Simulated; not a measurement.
# LiO (P4/mmm): notebook

Aim: see how the results for LiO move with the level of theory and the settings. Levels: PBE, PBEsol, RPBE, revPBE, BLYP, r2SCAN. Tasks: band structure.

All numbers are computed with an electronic-structure code; they aren't measurements. Logs are shortened: lines on timing, memory, paths and dates and some standing lists are left out, and cuts for length are marked.

## Step 1: Starting point

It takes space group P4/mmm (No. 123, tetragonal). Conventional cell: a = 2.672 Å, b = 2.672 Å, c = 2.132 Å, α = 90.00°, β = 90.00°, γ = 90.00°. O (site symmetry 4/mmm) is surrounded by 2 O at 2.13 Å and 8 Li at 2.17 Å. Around Li (site symmetry 4/mmm) lie 2 Li at 2.13 Å and 8 O at 2.17 Å.

The cell comes from a database or a generator and needn't be the stable form of this composition.

## Step 2: Band structure, PBE

Contents of input.yaml:

```yaml
crystal:
  lattice:
    - [2.671606, 0.0, 0.0]
    - [0.0, 2.671606, 0.0]
    - [0.0, 0.0, 2.131882]
  atoms:
    - { symbol: O, position: [0.5, 0.5, 0.5] }
    - { symbol: Li, position: [0.0, 0.0, 0.0] }
hamiltonian:
  xc: pbe
  pseudopotentials: { kind: paw }
kpoints:
  mp_grid: { grid: [10, 10, 12] }
  band_path:
    path:
      - [[0.0, 0.0, 0.0], [0.0, 0.5, 0.0], [0.5, 0.5, 0.0], [0.0, 0.0, 0.0], [0.0, 0.0, 0.5], [0.0, 0.5, 0.5], [0.5, 0.5, 0.5], [0.0, 0.0, 0.5]]
      - [[0.0, 0.5, 0.0], [0.0, 0.5, 0.5]]
      - [[0.5, 0.5, 0.0], [0.5, 0.5, 0.5]]
    npoints: 14
scf:
  occupations: { method: fermi_dirac, width: 0.05 }
  n_extra_bands: 6
output:
  forces: true
  stress: true
  eigenvalues: true
  fatbands: false
```

Potentials or basis: built-in PAW.

The run is started by

```
dft run input.yaml --threads 2 --pin off --max-ram 5632MiB --backend cpu --events-out ev --progress --plain --runs-dir out
```

The log of the run:

```text
Warning: RAYON_NUM_THREADS=2 ignored (pool sized by the plan → 2); use --threads N
scf.n_extra_bands = 6 over 5 filled bands (N_el = 9.0): the run solves 11 bands
Engine: dft, x86_64-unknown-linux-gnu
Pseudopotentials: kind: paw
Pseudopotential: O, paw, valence charge 6, recommended cutoff 420 eV (normal), O.paw
Pseudopotential: Li, paw, valence charge 3, recommended cutoff 420 eV (normal), Li.paw
Functional definition: PBE
  parameter kappa = 0.804
  parameter beta = 0.06672455060314922
  exchange = pbe_x(kappa = kappa, mu = beta*pi^2/3)
  correlation = pbe_c(beta = beta)
Crystal: 2 atoms, lattice volume = 15.216 Å³
Basis set: ecut = 420 eV, 315 PW (Γ), exchange–correlation on 36×36×30 points (8 copies of the dense FFT grid, shifted against one another)
Bands: 11, of which v1, the nominal top of the filled ones, is band 5 counted from 1 (4 counted from 0)
Symmetry: 16 space group operations
Space group: P4/mmm (ITA 123), of the structure as read, at distance tolerance 2.5e-5 Å
k-points: 147 of 1200
Non-local potential: O, projectors of the file, l = 0: 2, l = 1: 2, l = 2: 1
Non-local potential: Li, projectors of the file, l = 0: 3, l = 1: 2, l = 2: 1
PAW form: soft (Blöchl's): semilocal exchange-correlation on the pseudo side does not see the compensation charge
PAW one-centre angular grid: O, 110 points (default); XC on 64 Gauss nodes
PAW one-centre angular grid: Li, 110 points (default); XC on 64 Gauss nodes
Initial density: superposition of atomic densities (neutral atoms: chi_scale 0, normalization atom), corrected by the library's trained network
Initial wavefunctions: pseudopotential atomic-orbital guess
Functional: x = pbe(κ = 0.804, μ = 0.2195149727645171), c = pbe(β = 0.06672455060314922)
SCF iter   1: F=—  HF=-771.679758 eV  |F-HF|=—  |Δ(HF+E_count)|=         —  Δρ=1.63e-2  dr2=9.83e-3  ethr=1.77e-3  ⟨swp⟩=5.3  Hψ=9176  notcnv=0  defer=19
preconditioner: auto → none  [metal: Δε(μ)=0.020 eV  Ē_g=23.870 eV  σ=0.050 eV  W_gap=0.10  n_scr=4 (ndim 8)  ℏωp=25.2 eV  f_vac=0.000  D(μ)=1.06/eV (n_scr^D=10)  sad-step TF]
SCF iter   2: F=—  HF=-771.677585 eV  |F-HF|=—  |Δ(HF+E_count)|=   2.17e-3  Δρ=6.48e-3  dr2=1.89e-3  ethr=1.09e-4  ⟨swp⟩=1.0  Hψ=2800  notcnv=0  defer=96
SCF iter   3: F=—  HF=-771.677256 eV  |F-HF|=—  |Δ(HF+E_count)|=   3.28e-4  Δρ=2.09e-3  dr2=4.43e-4  ethr=2.10e-5  ⟨swp⟩=2.5  Hψ=1926  notcnv=0  defer=96
SCF iter   4: F=—  HF=-771.677111 eV  |F-HF|=—  |Δ(HF+E_count)|=   1.45e-4  Δρ=4.64e-4  dr2=1.18e-5  ethr=4.92e-6  ⟨swp⟩=2.2  Hψ=1779  notcnv=0  defer=96
SCF iter   5: F=—  HF=-771.677030 eV  |F-HF|=—  |Δ(HF+E_count)|=   8.09e-5  Δρ=2.61e-4  dr2=8.35e-6  ethr=1.31e-7  ⟨swp⟩=2.0  Hψ=1849  notcnv=0  defer=96
SCF iter   6: F=—  HF=-771.677028 eV  |F-HF|=—  |Δ(HF+E_count)|=   2.32e-6  Δρ=1.04e-4  dr2=1.35e-6  ethr=9.28e-8  ⟨swp⟩=1.1  Hψ=1384  notcnv=0  defer=96
SCF iter   7: F=-771.677027 eV  HF=-771.677027 eV  |F-HF|=2.25e-8  |Δ(HF+E_count)|=   4.18e-7  Δρ=1.47e-5  dr2=2.82e-8  ethr=1.11e-9  ⟨swp⟩=5.1  Hψ=6787  notcnv=0
SCF 1 converged in 7 iterations: F = -771.677027 eV  dr2 = 2.82e-8
NSCF: frozen V_eff on 129 k-points
SCF converged after 7 iterations
Free energy (F): -771.677027 eV
Harris-Foulkes:  -771.677027 eV  (|F-HF|=2.25e-8)
Internal energy: -771.667782 eV  (E = F + TS)
E sigma→0 (E₀):  -771.672405 eV
Entropy (-TS):   -0.009245 eV (-4.623 meV/atom)
Fermi energy:    4.536794 eV
--- Per-component energies (eV) ---
  E_band       = -91.921346
  E_kinetic    = 194.846157
  E_local      = -386.058744  (includes V_loc(G=0)·N_el)
  E_nonlocal   = 15.239180
  E_hartree    = 119.606803
  E_xc         = -84.563746
  E_vxc        = -108.008757  (∫ρ·V_xc dr)
  E_paw        = -178.048204  (= ΣΔE_a)
  E_vpaw       = -47.158139  (= ΣTr[D̂ρ^β])
  E_aug_tail   = 0.002271  (compensation charges beyond the density's cutoff)
  E_ewald      = -452.691499
  E_smearing   = -0.009245  (= −TS)
  E_closure    = -0.000000  (closes the sum)
  Σ components = -771.677027   (vs F -771.677027, Δ=0.00e0)
--- Forces (eV/Å), atoms counted from 1 ---
  atom   1  O      0.00000000     0.00000000     0.00000000
  atom   2  Li    -0.00000000     0.00000000     0.00000000
  max |Σ_I F_I| component: 2.50e-29 eV/Å
--- Stress (GPa, compression-positive) ---
        0.325231       0.000000       0.000000
        0.000000       0.325231       0.000000
        0.000000       0.000000      -4.954221
  P = ⅓ Tr σ = -1.4346 GPa (-14.346 kbar)
--- Band table (eV; the first three rows and the last of 147) ---
  k-point 0: bands = ["-39.2873", "-13.8209", "3.2111", "3.2111", "6.3695", "13.0415", "19.3155", "23.4727", "23.4727", "26.5390", "31.2273"]
  k-point 1: bands = ["-39.2733", "-13.7001", "3.3033", "3.3033", "5.8055", "13.1107", "19.5430", "23.5048", "23.5048", "25.6307", "32.5953"]
  k-point 2: bands = ["-39.2349", "-13.3506", "3.5636", "3.5636", "4.3799", "13.2277", "20.2253", "23.5657", "23.5657", "24.0994", "35.4756"]
  k-point 146: bands = ["-39.0270", "-10.1872", "0.3620", "2.7484", "2.7484", "13.5378", "14.9996", "14.9996", "28.5881", "28.5881", "30.2326"]
```

It took 0.85 s on 2 threads of Intel Xeon 6975P-C (Granite Rapids), shared host; peak memory 0.29 GiB.

Results:

```
Free energy            : -771.6770 eV
Pressure               : -1.4 GPa
Band gap on the k mesh : none (metal or under the smearing width)
```

Stress tensor (GPa, compression positive):
```
 0.33  0.00  0.00
 0.00  0.33  0.00
 0.00  0.00 -4.95
```

Levels at the corners of the path, in eV from the Fermi level:
```tsv
point	band 2	band 3	band 4	band 5	band 6	band 7
Γ	-18.36	-1.33	-1.33	1.83	8.50	14.78
X	-17.83	-4.63	-0.72	2.05	9.42	14.32
M	-17.03	-4.54	-4.54	2.21	11.37	14.31
Γ	-18.36	-1.33	-1.33	1.83	8.50	14.78
Z	-15.97	-5.39	0.24	0.24	8.59	16.62
R	-15.27	-5.05	-2.94	0.54	12.43	12.79
A	-14.72	-4.17	-1.79	-1.79	9.00	10.46
Z	-15.97	-5.39	0.24	0.24	8.59	16.62
X	-17.83	-4.63	-0.72	2.05	9.42	14.32
R	-15.27	-5.05	-2.94	0.54	12.43	12.79
M	-17.03	-4.54	-4.54	2.21	11.37	14.31
A	-14.72	-4.17	-1.79	-1.79	9.00	10.46
```

Caveat: the pressure holds a Pulay correction of +0.8 GPa for the finite cutoff; an odd number of electrons without spin polarisation forces a metal; a magnetic or distorted state may lie lower.

## Step 3: Band structure, PBEsol

input.yaml, as its differences from that of step 2:

```diff
@@ -9,3 +9,3 @@
 hamiltonian:
-  xc: pbe
+  xc: pbesol
   pseudopotentials: { kind: paw }
@@ -27 +27,5 @@
   fatbands: false
+  write_density: true
+  write_potential: true
+  elf: true
+  volumetric_format: npy
```

Potentials or basis: built-in PAW.

The run is started by

```
dft run input.yaml --threads 2 --pin off --max-ram 5632MiB --backend cpu --events-out ev --progress --plain --runs-dir out
```

Run time: 0.76 s. Hardware: 2 threads of Intel Xeon 6975P-C (Granite Rapids), shared host; peak memory 0.29 GiB.

Results (log left out):

```yaml
Free_energy: -763.3964 eV
Pressure: -5.6 GPa
Band_gap_on_the_k_mesh: none (metal or under the smearing width)
```

Stress tensor (GPa, compression positive):
```
-3.64  0.00  0.00
 0.00 -3.64  0.00
 0.00  0.00 -9.55
```

Levels at the corners of the path, in eV from the Fermi level:
```
point  band 2  band 3  band 4  band 5  band 6  band 7
    Γ  -18.28   -1.32   -1.32    1.83    8.40   14.53
    X  -17.75   -4.67   -0.71    2.05    9.27   14.22
    M  -16.94   -4.59   -4.59    2.21   11.25   14.19
    Γ  -18.28   -1.32   -1.32    1.83    8.40   14.53
    Z  -15.87   -5.45    0.26    0.26    8.47   16.46
    R  -15.15   -5.12   -2.97    0.57   12.34   12.60
    A  -14.59   -4.22   -1.79   -1.79    8.86   10.26
    Z  -15.87   -5.45    0.26    0.26    8.47   16.46
    X  -17.75   -4.67   -0.71    2.05    9.27   14.22
    R  -15.15   -5.12   -2.97    0.57   12.34   12.60
    M  -16.94   -4.59   -4.59    2.21   11.25   14.19
    A  -14.59   -4.22   -1.79   -1.79    8.86   10.26
```

Caveat: the pressure holds a Pulay correction of +0.9 GPa for the finite cutoff; an odd number of electrons without spin polarisation forces a metal; a magnetic or distorted state may lie lower; the PAW data sets come from PBE, with cores solved anew for the run's functional, which leaves a small shift of forces and pressure.

## Step 4: Band structure, RPBE

input.yaml, as its differences from that of step 3:

```diff
@@ -9,3 +9,3 @@
 hamiltonian:
-  xc: pbesol
+  xc: rpbe
   pseudopotentials: { kind: paw }
@@ -26,6 +26,2 @@
   eigenvalues: true
-  fatbands: false
-  write_density: true
-  write_potential: true
-  elf: true
-  volumetric_format: npy
+  fatbands: true
```

The run is started by

```
dft run input.yaml --threads 2 --pin off --max-ram 5632MiB --backend cpu --events-out ev --progress --plain --runs-dir out
```

It took 0.9 s on 2 threads of Intel Xeon 6975P-C (Granite Rapids), shared host; peak memory 0.29 GiB.

Results (log left out):

* Free energy: -774.1077 eV
* Pressure: 3.0 GPa
* Band gap on the k mesh: none (metal or under the smearing width)

Stress tensor (GPa, compression positive):
```
 4.91  0.00  0.00
 0.00  4.91  0.00
 0.00  0.00 -0.77
```

Levels at the corners of the path, in eV from the Fermi level:
```
point  band 1  band 2  band 3  band 4  band 5  band 6  band 7  band 8  band 9
    Γ  -44.10  -18.46   -1.33   -1.33    1.85    8.64   14.92   19.19   19.19
    X  -44.07  -17.93   -4.61   -0.73    2.07    9.60   14.49   16.09   24.96
    M  -44.04  -17.15   -4.51   -4.51    2.23   11.54   14.50   14.50   24.10
    Γ  -44.10  -18.46   -1.33   -1.33    1.85    8.64   14.92   19.19   19.19
    Z  -43.90  -16.09   -5.37    0.23    0.23    8.79   16.82   18.77   18.77
    R  -43.88  -15.40   -5.03   -2.92    0.53   12.66   12.95   15.55   19.15
    A  -43.85  -14.86   -4.17   -1.79   -1.79    9.24   10.67   10.67   24.22
    Z  -43.90  -16.09   -5.37    0.23    0.23    8.79   16.82   18.77   18.77
    X  -44.07  -17.93   -4.61   -0.73    2.07    9.60   14.49   16.09   24.96
    R  -43.88  -15.40   -5.03   -2.92    0.53   12.66   12.95   15.55   19.15
    M  -44.04  -17.15   -4.51   -4.51    2.23   11.54   14.50   14.50   24.10
    A  -43.85  -14.86   -4.17   -1.79   -1.79    9.24   10.67   10.67   24.22
```

Caveat: the pressure holds a Pulay correction of +0.7 GPa for the finite cutoff; an odd number of electrons without spin polarisation forces a metal; a magnetic or distorted state may lie lower; the PAW data sets come from PBE, with cores solved anew for the run's functional, which leaves a small shift of forces and pressure.

(Continued in part 2 of 2.)
